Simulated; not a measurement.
Here is a calculation.

Contents of input.yaml:

```yaml
crystal:
  lattice:
    - [3.1507925805, 1.8191109445, 2.6554335853]
    - [-3.1507925805, 1.8191109445, 2.6554335853]
    - [0.0, -3.638221889, 2.6554335853]
  atoms:
    - { symbol: Tl, position: [0.00875085, 0.00875085, 0.00875085] }
    - { symbol: I, position: [0.50186733, 0.50186733, 0.50186733] }
    - { symbol: O, position: [0.46189709, 0.46189709, 0.90328765] }
    - { symbol: O, position: [0.46189709, 0.90328765, 0.46189709] }
    - { symbol: O, position: [0.90328765, 0.46189709, 0.46189709] }
hamiltonian:
  xc: pbesol
  pseudopotentials: { kind: paw }
  dispersion: d3bj
kpoints:
  mp_grid: { grid: [6, 6, 6] }
scf:
  occupations: { method: fermi_dirac, width: 0.05 }
output:
  forces: true
  stress: true
  eigenvalues: true
relax:
  f_tol: 0.01
  max_steps: 40
  cell: { stress_tol: 0.05 }
```

Potentials or basis: built-in PAW.

Command:

```console
$ dft run input.yaml --threads 2 --pin off --max-ram 5632MiB --backend cpu --events-out ev --progress --plain --runs-dir out
```

Problem. What does it give for the relaxed volume?

Solution. 17.75 Å³/atom.

Problem. What does it give for the space group after relaxing (to 0.05 Å)?

Solution. R3m (No. 160).

Problem. Predict the band gap on the k mesh.

Solution. 2.51 eV, direct.

The path:
```csv
step,energy change (eV),largest force (eV/Å),volume (Å³)
1,0.0000,0.5700,91.32
2,-0.0271,0.1910,88.66
3,-0.0297,0.0894,89.31
4,-0.0308,0.0352,89.23
5,-0.0321,0.0567,89.00
6,-0.0327,0.0292,88.88
7,-0.0327,0.0010,88.88
8,-0.0269,0.0015,88.88
9,-0.0273,0.0040,88.76
10,-0.0269,0.0040,88.76
```

Caveat: the plane-wave basis is chosen anew once the cell has moved, so the energies of steps on either side of that aren't comparable; the pressure holds a Pulay correction of +0.5 GPa for the finite cutoff; spin-orbit coupling is left out, which as a rule narrows the gap of such compounds by several tenths of an eV; the PAW data sets come from PBE, with cores solved anew for the run's functional, which leaves a small shift of forces and pressure. As with any semilocal functional, this PBEsol gap is likely too small.

Time and hardware: the PBEsol+D3(BJ) cell relaxation behind this (5 atoms in its input) needed 43 s on 2 threads of Arm Neoverse V2, with a peak memory of 0.39 GiB. The host was shared, and the program was a development build.
